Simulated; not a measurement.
Crystal: SrCo2As2.

```xyz
5
Lattice="-1.9908 1.9908 5.7244 1.9908 -1.9908 5.7244 1.9908 1.9908 -5.7244" Properties=species:S:1:pos:R:3 pbc="T T T"
Sr    0.0000    0.0000    0.0000
As    0.0000    0.0000    7.4262
As    0.0000    0.0000    4.0226
Co    1.9908    0.0000    2.8622
Co    0.0000    1.9908    2.8622
```

The cell is a database's computed one.

Base run:

- Program: an electronic-structure code
- Functional: PBE
- Potentials or basis: built-in PAW
- Cutoff: 420 eV (not typed: the program's choice for these potentials)
- k mesh: 8 × 8 × 8
- Occupations: fermi-dirac, width 0.05 eV
- Spin: collinear spin, ferromagnetic start
- Starting moments: [0.0, 0.0, 0.0, 3.0, 3.0] μB
- Fixed moment: 6 μB

Its results: pressure 13.1 GPa; site moments Sr +0.18; As +0.25; Co +2.06 μB; largest force 2.216 eV/Å.

The run is repeated on the same cell with these changes: fixed moment from 6 μB to 3 μB; moments at the start from [0.0, 0.0, 0.0, 3.0, 3.0] to [0.0, 0.0, 0.0, 1.5, 1.5]. What comes out?

Pressure 4.4 GPa; site moments Sr +0.08; As +0.06; Co +1.20 μB; largest force 0.818 eV/Å.

Caveats: the total moment is fixed, so each spin has its own Fermi level; the thresholds are loose for stress; forces of over 1 eV/Å show positions far from the minimum, so gaps and moduli don't describe the material at rest (some runs).

Time and hardware: of two timed runs behind this (PBE single point; inputs of 5 atoms), the shorter took 23 s of wall time and the longer 31 s, on 2 threads of Arm Neoverse V2. Launch command: `dft run input.yaml --threads 2 --pin off --max-ram 5632MiB --backend cpu --events-out ev --progress --plain --runs-dir out`. The hosts were shared with other jobs. The program was a development build.
